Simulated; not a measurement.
# CdS (Greenockite) (P6_3mc): notebook

The runs below take CdS (Greenockite) through band structure, elastic constants, single point, equation of state, with LDA, PBE, BLYP.

Program: an electronic-structure code. These are calculated values, not measurements. Logs are shortened: lines on timing, memory, paths and dates and some standing lists are left out, and cuts for length are marked.

**What was measured.**

“Isotope dependence of band-gap energy”, 2008, arxiv:0807.2152 quotes, for a bulk crystal of CdS: band gap 2.5809 ± 0.0002 eV.

The runs below are set against these values where they give the same quantity.

### 1 The crystal as given

Symmetry: P6_3mc, No. 186, hexagonal system. Conventional cell: a = 4.150 Å, b = 4.150 Å, c = 6.737 Å, α = 90.00°, β = 90.00°, γ = 120.00°. Cd (site symmetry 3m) has 4 S at 2.53 to 2.54 Å as nearest neighbours. Around S (site symmetry 3m) lie 4 Cd at 2.53 to 2.54 Å.

### 2 Band structure, LDA, spin-orbit coupling, no magnetisation

Contents of input.yaml:

```yaml
crystal:
  lattice:
    - [4.15, 0.0, 0.0]
    - [-2.075, 3.5940054257, 0.0]
    - [0.0, 0.0, 6.737]
  atoms:
    - { symbol: Cd, position: [0.6666666667, 0.3333333333, 0.5] }
    - { symbol: Cd, position: [0.3333333333, 0.6666666667, 0.0] }
    - { symbol: S, position: [0.6666666667, 0.3333333333, 0.875] }
    - { symbol: S, position: [0.3333333333, 0.6666666667, 0.375] }
hamiltonian:
  xc: lda
  pseudopotentials: { kind: paw_fr }
magnetization:
  noncollinear: true
  spin_orbit: true
kpoints:
  mp_grid: { grid: [7, 7, 4] }
  band_path:
    path:
      - [[0.0, 0.0, 0.0], [0.5, 0.0, 0.0], [0.3333333333, 0.3333333333, 0.0], [0.0, 0.0, 0.0], [0.0, 0.0, 0.5], [0.5, 0.0, 0.5], [0.3333333333, 0.3333333333, 0.5], [0.0, 0.0, 0.5]]
      - [[0.5, 0.0, 0.5], [0.5, 0.0, 0.0]]
      - [[0.3333333333, 0.3333333333, 0.0], [0.3333333333, 0.3333333333, 0.5]]
    npoints: 14
scf:
  occupations: { method: fermi_dirac, width: 0.05 }
  n_extra_bands: 10
output:
  forces: true
  stress: true
  eigenvalues: true
  fatbands: true
```

Potentials or basis: built-in PAW.

The run is started by

```bash
dft run input.yaml --threads 2 --pin off --max-ram 5120MiB --backend cpu --events-out ev --progress --plain --runs-dir out
```

Output:

```text
Warning: RAYON_NUM_THREADS=2 ignored (pool sized by the plan → 2); use --threads N
scf.n_extra_bands = 10 over 52 filled bands (N_el = 52.0): the run solves 62 bands
Engine: dft, aarch64-unknown-linux-gnu
Pseudopotentials: kind: paw_fr
Pseudopotential: Cd, paw_fr, valence charge 20, recommended cutoff 420 eV (normal), Cd.paw#standard-fr
Pseudopotential: S, paw_fr, valence charge 6, recommended cutoff 420 eV (normal), S.paw#standard-fr
Functional definition: SPW92
  exchange = slater_x
  correlation = pw_c
non-collinear run that drives no moment, with spin-orbit: no starting moment large enough to seed its density (crystal.atoms[].spin), no starting occupations that ask for one, no magnetisation constraint and no magnetic field, so the semilocal B_xc is pinned to zero
Crystal: 4 atoms, lattice volume = 100.483 Å³
Basis set: ecut = 420 eV, 1973 PW (Γ)
Bands: 62, of which v1, the nominal top of the filled ones, is band 52 counted from 1 (51 counted from 0)
Symmetry: 12 space group operations + 12 with time reversal
Magnetic group: BNS 186.204 (UNI 1434), of the structure as read, at distance tolerance 4.6e-5 Å
k-points: 24 of 196 (time reversal used)
Projection manifold: j_resolved (fully-relativistic pseudo-atomic orbitals)
Non-local potential: Cd, projectors of the file, l = 0: 3, l = 1: 4, l = 2: 4, l = 3: 2
Non-local potential: S, projectors of the file, l = 0: 2, l = 1: 4, l = 2: 4
PAW form: soft (Blöchl's): semilocal exchange-correlation on the pseudo side does not see the compensation charge
PAW frozen core: Cd, regenerated for the run's functional, and the local potential with it (the file was generated under x = pbe(κ = 0.804, μ = 0.2195149727645171), c = pbe(β = 0.06672455060314922))
PAW frozen core: S, regenerated for the run's functional, and the local potential with it (the file was generated under x = pbe(κ = 0.804, μ = 0.2195149727645171), c = pbe(β = 0.06672455060314922))
PAW one-centre angular grid: Cd, 590 points (default); XC on 64 Gauss nodes
PAW one-centre angular grid: S, 110 points (default); XC on 64 Gauss nodes
Initial density: superposition of atomic densities (chi_scale 0.1, normalization cell, long waves kept (reshape's long-wave potential 0.00 eV rms))
Initial wavefunctions: pseudopotential atomic-orbital guess
Functional: x = slater, c = lda
SCF iter   1: F=—  HF=-17982.592123 eV  |F-HF|=—  |Δ(HF+E_count)|=         —  Δρ=2.39e-2  dr2=4.62e-1  dr2_m=0.00e0 (ungated)  ethr=3.10e-3  |M|=0.00e0 ∫|m|=0.00e0 μB  |m|>n=0.0e0 m-floor=0.0e0 τ_xc=0.0e0  β_m=0.30  ⟨swp⟩=8.6  Hψ=7378  notcnv=0  defer=10
preconditioner: auto → Resta (q_TF=auto, 2.445 Å⁻¹)  ε∞=4.9  [insulator: Δε(μ)=1.113 eV  Ē_g=11.295 eV  σ=0.050 eV  W_gap=1.00  n_scr=22 (ndim 8)  ℏωp=22.2 eV  f_vac=0.075  D(μ)=0.00/eV (n_scr^D=0)  ε∞_Penn≈4.9]
spin=Noncollinear: Resta preconditioning applied to the charge; magnetization (m_x, m_y, m_z) channels mix plain (no charge-response kernel on spin).
SCF iter   2: F=—  HF=-17982.510244 eV  |F-HF|=—  |Δ(HF+E_count)|=   8.19e-2  Δρ=1.61e-2  dr2=2.10e-1  dr2_m=0.00e0 (ungated)  ethr=8.88e-4  |M|=0.00e0 ∫|m|=0.00e0 μB  |m|>n=0.0e0 m-floor=0.0e0 τ_xc=0.0e0  β_m=0.58  ⟨swp⟩=1.0  Hψ=1730  notcnv=0  defer=34
SCF iter   3: F=—  HF=-17982.458443 eV  |F-HF|=—  |Δ(HF+E_count)|=   5.18e-2  Δρ=3.51e-3  dr2=1.28e-2  dr2_m=0.00e0 (ungated)  ethr=4.04e-4  |M|=0.00e0 ∫|m|=0.00e0 μB  |m|>n=0.0e0 m-floor=0.0e0 τ_xc=0.0e0  β_m=0.70  ⟨swp⟩=3.0  Hψ=2320  notcnv=0  defer=109
SCF iter   4: F=—  HF=-17982.456730 eV  |F-HF|=—  |Δ(HF+E_count)|=   1.71e-3  Δρ=7.68e-4  dr2=6.57e-4  dr2_m=0.00e0 (ungated)  ethr=2.46e-5  |M|=0.00e0 ∫|m|=0.00e0 μB  |m|>n=0.0e0 m-floor=0.0e0 τ_xc=0.0e0  β_m=0.85  ⟨swp⟩=2.0  Hψ=1603  notcnv=0  defer=110
SCF iter   5: F=—  HF=-17982.456992 eV  |F-HF|=—  |Δ(HF+E_count)|=   2.62e-4  Δρ=3.48e-4  dr2=1.27e-4  dr2_m=0.00e0 (ungated)  ethr=1.26e-6  |M|=0.00e0 ∫|m|=0.00e0 μB  |m|>n=0.0e0 m-floor=0.0e0 τ_xc=0.0e0  β_m=0.79  ⟨swp⟩=2.4  Hψ=2275  notcnv=0  defer=110
SCF iter   6: F=—  HF=-17982.456970 eV  |F-HF|=—  |Δ(HF+E_count)|=   2.26e-5  Δρ=9.08e-5  dr2=1.04e-5  dr2_m=0.00e0 (ungated)  ethr=2.45e-7  |M|=0.00e0 ∫|m|=0.00e0 μB  |m|>n=0.0e0 m-floor=0.0e0 τ_xc=0.0e0  β_m=0.90  ⟨swp⟩=2.1  Hψ=2180  notcnv=0  defer=110
SCF iter   7: F=—  HF=-17982.456867 eV  |F-HF|=—  |Δ(HF+E_count)|=   1.02e-4  Δρ=1.75e-5  dr2=3.55e-7  dr2_m=0.00e0 (ungated)  ethr=2.00e-8  |M|=0.00e0 ∫|m|=0.00e0 μB  |m|>n=0.0e0 m-floor=0.0e0 τ_xc=0.0e0  β_m=0.95  ⟨swp⟩=2.3  Hψ=1872  notcnv=0  defer=110
SCF iter   8: F=-17982.456868 eV  HF=-17982.456868 eV  |F-HF|=7.68e-9  |Δ(HF+E_count)|=   3.23e-7  Δρ=3.44e-6  dr2=1.92e-8  dr2_m=0.00e0 (ungated)  ethr=1.92e-10  |M|=0.00e0 ∫|m|=0.00e0 μB  |m|>n=0.0e0 m-floor=0.0e0 τ_xc=0.0e0  ⟨swp⟩=9.6  Hψ=5415  notcnv=0
SCF 1 converged in 8 iterations: F = -17982.456868 eV  dr2 = 1.92e-8
NSCF: frozen V_eff on 129 k-points
SCF converged after 8 iterations
Magnetization: |M| = 0.0000 μB,  M = (+0.0000, +0.0000, +0.0000) μB
Absolute magnetization: 0.0000 μB (∫|m|)
  site 0: m = (+0.0000, +0.0000, +0.0000) μB, |m| = 0.0000 μB  (R = 1.04 Å)
  site 1: m = (+0.0000, +0.0000, +0.0000) μB, |m| = 0.0000 μB  (R = 1.04 Å)
  site 2: m = (+0.0000, +0.0000, +0.0000) μB, |m| = 0.0000 μB  (R = 1.04 Å)
  site 3: m = (+0.0000, +0.0000, +0.0000) μB, |m| = 0.0000 μB  (R = 1.04 Å)
Free energy (F): -17982.456868 eV
Harris-Foulkes:  -17982.456868 eV  (|F-HF|=7.68e-9)
Internal energy: -17982.456865 eV  (E = F + TS)
E sigma→0 (E₀):  -17982.456867 eV
Entropy (-TS):   -0.000002 eV (-0.001 meV/atom)
Fermi energy:    6.938844 eV
--- Per-component energies (eV) ---
  E_band       = -1036.404353
  E_kinetic    = 1223.141631
  E_local      = -8080.684866  (includes V_loc(G=0)·N_el)
  E_nonlocal   = 137.225264
  E_hartree    = 3696.612002
  E_xc         = -542.502207
  E_vxc        = -616.921745  (∫ρ·V_xc dr)
  E_paw        = -9035.705637  (= ΣΔE_a)
  E_vpaw       = -1092.390419  (= ΣTr[D̂ρ^β])
  E_aug_tail   = 0.000026  (compensation charges beyond the density's cutoff)
  E_ewald      = -5382.392226
  E_core_change = 1.849147  (= ΣΔE_core)
  E_smearing   = -0.000002  (= −TS)
  E_closure    = 0.000000  (closes the sum)
  Σ components = -17982.456868   (vs F -17982.456868, Δ=0.00e0)
--- Forces (eV/Å), atoms counted from 1 ---
  atom   1  Cd     0.00000000    -0.00000000    -0.06104841
  atom   2  Cd    -0.00000000     0.00000000    -0.06104841
  atom   3  S      0.00000000    -0.00000000     0.06103681
  atom   4  S     -0.00000000     0.00000000     0.06103681
  max |Σ_I F_I| component: 2.32e-5 eV/Å
--- Stress (GPa, compression-positive) ---
       -3.372459       0.000000      -0.000000
        0.000000      -3.372459      -0.000000
       -0.000000       0.000000      -2.793666
  P = ⅓ Tr σ = -3.1795 GPa (-31.795 kbar)
--- Band table (eV; the first three rows and the last of 24) ---
  k-point 0: bands = ["-94.6144", "-94.6144", "-94.6144", "-94.6144", "-59.8734", "-59.8734", "-59.8732", "-59.8732", "-53.9713", "-53.9713", "-53.9712", "-53.9712", "-53.9711", "-53.9711", "-53.9708", "-53.9708", "-5.8459", "-5.8459", "-5.4022", "-5.4022", "-1.5191", "-1.5191", "-1.5122", "-1.5122", "-1.4586", "-1.4586", "-1.1077", "-1.1077", "-0.9930", "-0.9930", "-0.8295", "-0.8295", "-0.6865", "-0.6865", "-0.6754", "-0.6754", "-0.5225", "-0.5225", "-0.2292", "-0.2292", "2.0044", "2.0044", "5.6538", "5.6538", "5.6985", "5.6985", "6.3911", "6.3911", "6.4493", "6.4493", "6.4671", "6.4671", "7.3625", "7.3625", "8.9901", "8.9901", "12.4935", "12.4935", "12.8499", "12.8499", "13.1110", "13.1110"]
  k-point 1: bands = ["-94.6144", "-94.6144", "-94.6144", "-94.6144", "-59.8734", "-59.8734", "-59.8732", "-59.8732", "-53.9713", "-53.9713", "-53.9712", "-53.9712", "-53.9711", "-53.9711", "-53.9709", "-53.9709", "-5.7794", "-5.7794", "-5.4646", "-5.4646", "-1.5120", "-1.5120", "-1.4766", "-1.4766", "-1.4694", "-1.4694", "-1.1871", "-1.1871", "-0.9736", "-0.9736", "-0.8393", "-0.8393", "-0.6733", "-0.6733", "-0.6517", "-0.6517", "-0.5438", "-0.5438", "-0.4424", "-0.4424", "2.6270", "2.6270", "5.3448", "5.3448", "5.7604", "5.7604", "5.8052", "5.8052", "6.3124", "6.3124", "6.3481", "6.3481", "8.3071", "8.3071", "9.0634", "9.0634", "12.4203", "12.4203", "12.7720", "12.7720", "12.9129", "12.9129"]
  k-point 2: bands = ["-94.6144", "-94.6144", "-94.6144", "-94.6144", "-59.8733", "-59.8733", "-59.8733", "-59.8733", "-53.9712", "-53.9712", "-53.9712", "-53.9712", "-53.9711", "-53.9711", "-53.9711", "-53.9711", "-5.6201", "-5.6201", "-5.6201", "-5.6201", "-1.4925", "-1.4925", "-1.4925", "-1.4925", "-1.3559", "-1.3559", "-1.3559", "-1.3559", "-0.9084", "-0.9084", "-0.9084", "-0.9084", "-0.6236", "-0.6236", "-0.6236", "-0.6236", "-0.5966", "-0.5966", "-0.5966", "-0.5966", "3.9170", "3.9170", "3.9170", "3.9170", "6.0280", "6.0280", "6.0280", "6.0280", "6.0705", "6.0705", "6.0705", "6.0705", "9.0513", "9.0513", "9.0513", "9.0513", "12.3783", "12.3783", "12.3783", "12.3783", "12.9777", "12.9777"]
  k-point 23: bands = ["-94.6144", "-94.6144", "-94.6144", "-94.6144", "-59.8734", "-59.8734", "-59.8734", "-59.8734", "-53.9716", "-53.9716", "-53.9715", "-53.9715", "-53.9712", "-53.9712", "-53.9711", "-53.9711", "-5.3166", "-5.3166", "-5.3146", "-5.3146", "-1.4248", "-1.4248", "-1.3180", "-1.3180", "-1.2549", "-1.2549", "-1.0787", "-1.0787", "-0.7657", "-0.7657", "-0.7037", "-0.7037", "-0.6298", "-0.6298", "-0.5531", "-0.5531", "-0.2553", "-0.2553", "-0.0880", "-0.0880", "2.4067", "2.4067", "2.4263", "2.4263", "4.1256", "4.1256", "4.1767", "4.1767", "5.2906", "5.2906", "5.3069", "5.3069", "10.5338", "10.5338", "10.5816", "10.5816", "12.2115", "12.2115", "12.2660", "12.2660", "12.7579", "12.7579"]
```

Wall time 1.9 min (2 threads of Arm Neoverse V1, shared host); peak memory 0.95 GiB.

Results:

| Item | Value |
| --- | --- |
| Free energy | -17982.4569 eV |
| Pressure | -3.2 GPa |
| Largest force | 0.061 eV/Å |
| Band gap on the k mesh | 0.90 eV, direct |
| Band gap along the path | 0.90 eV, direct |

Forces in eV/Å, atoms in the order of the input:
```
Cd   0.000  0.000 -0.061
Cd   0.000  0.000 -0.061
S    0.000  0.000  0.061
S    0.000  0.000  0.061
```

Stress tensor (GPa, compression positive):
```
-3.37  0.00  0.00
 0.00 -3.37  0.00
 0.00  0.00 -2.79
```

Levels at the corners of the path, in eV from the valence-band top:
| point | band 49 | band 50 | band 51 | band 52 | band 53 | band 54 | band 55 | band 56 |
| --- | --- | --- | --- | --- | --- | --- | --- | --- |
| Γ | -0.02 | -0.02 | 0.00 | 0.00 | 0.90 | 0.90 | 2.52 | 2.52 |
| M | -1.34 | -1.34 | -0.76 | -0.76 | 3.47 | 3.47 | 3.64 | 3.64 |
| K | -1.89 | -1.86 | -1.65 | -1.65 | 4.40 | 4.40 | 4.85 | 4.88 |
| Γ | -0.02 | -0.02 | 0.00 | 0.00 | 0.90 | 0.90 | 2.52 | 2.52 |
| A | -0.40 | -0.40 | -0.40 | -0.40 | 2.58 | 2.58 | 2.58 | 2.58 |
| L | -1.35 | -1.35 | -1.35 | -1.35 | 3.22 | 3.22 | 3.22 | 3.22 |
| H | -1.15 | -1.15 | -1.14 | -1.14 | 4.13 | 4.13 | 4.18 | 4.18 |
| A | -0.40 | -0.40 | -0.40 | -0.40 | 2.58 | 2.58 | 2.58 | 2.58 |
| L | -1.35 | -1.35 | -1.35 | -1.35 | 3.22 | 3.22 | 3.22 | 3.22 |
| M | -1.34 | -1.34 | -0.76 | -0.76 | 3.47 | 3.47 | 3.64 | 3.64 |
| K | -1.89 | -1.86 | -1.65 | -1.65 | 4.40 | 4.40 | 4.85 | 4.88 |
| H | -1.15 | -1.15 | -1.14 | -1.14 | 4.13 | 4.13 | 4.18 | 4.18 |

Caveat: the PAW data sets come from PBE, with cores solved anew for the run's functional, which leaves a small shift of forces and pressure.

[end of part 1 of 2]
